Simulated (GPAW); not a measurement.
Set up this calculation in GPAW 26.7.0, as an ASE script.

* Task: relaxation of cell and atoms
* Functional: PBEsol
* Potentials or basis: PAW data sets generated in the run's folder for this functional
* Cutoff: 600 eV
* Basis: pw
* k mesh: 12 × 12 × 12
* Occupations: fermi-dirac, width 0.05 eV
* Spin: no spin polarisation
* Target pressure: 10 GPa
* Maxiter: 150
* Optimizer: BFGS
* Fmax: 0.02 eV/Å
* Max steps: 60
* Target pressure: 10 GPa
* Convergence: density=1e-05 forces=0.0001

Crystal: Rh.

```
Rh
1.0
     0.00000    1.89785    1.89785
     1.89785    0.00000    1.89785
     1.89785    1.89785    0.00000
Rh
1
Direct
  0.00000 0.00000 0.00000
```

These files were run (other wordings do the same):

run.py

```python
from ase import Atoms
from ase.filters import FrechetCellFilter
from ase.io import write
from ase.optimize import BFGS
from ase.units import GPa
from gpaw import GPAW, PW, setup_paths

setup_paths.insert(0, '.')

atoms = Atoms(['Rh'],
              cell=[[0.0, 1.89785, 1.89785],
                    [1.89785, 0.0, 1.89785],
                    [1.89785, 1.89785, 0.0]],
              scaled_positions=[[0.0, 0.0, 0.0]],
              pbc=True)

calc = GPAW(mode=PW(600),
            xc='PBEsol',
            kpts={'size': (12, 12, 12), 'gamma': True},
            occupations={'name': 'fermi-dirac', 'width': 0.05},
            nbands=16,
            convergence={'density': 1e-05, 'forces': 0.0001},
            maxiter=150,
            txt='gpaw.txt')
atoms.calc = calc
opt = BFGS(FrechetCellFilter(atoms, scalar_pressure=10 * GPa), trajectory='relax.traj', logfile='-')
done = opt.run(fmax=0.02, steps=60)
calc.write('gs.gpw')
write('result.traj', atoms)
print('Converged:', done)
print('Cell:', atoms.cell.cellpar().round(4))
print('Volume:', round(atoms.get_volume(), 4))
print(atoms.get_scaled_positions().round(5))
```

Potentials or basis: PAW data sets generated in the run's folder for this functional, pw.

Run with:

```console
$ gpaw-setup -f PBEsol Rh
$ OMP_NUM_THREADS=1 python run.py
```

Results of the run:

```yaml
Relaxed_volume: 13.18 Å³/atom
Relaxed_cell: a = 2.652 Å, b = 2.652 Å, c = 2.652 Å, α = 60.00°, β = 60.00°, γ = 60.00°
Space_group_after_relaxing_to_0.05_Å: Fm-3m (No. 225)
Energy_change_on_relaxing_the_enthalpy_is_what_falls: +12.0 meV/atom
Ionic_steps: 3
Pressure_after_relaxing: 9.9 GPa
Band_gap_on_the_k_mesh: none (metal or under the smearing width)
```

Caveat: the real-space grid changes only in steps as the cell moves.

Wall time 17 s on 1 thread of Intel(R) Xeon(R) 6975P-C (Granite Rapids), with other jobs on the host, peak memory 0.15 GiB.
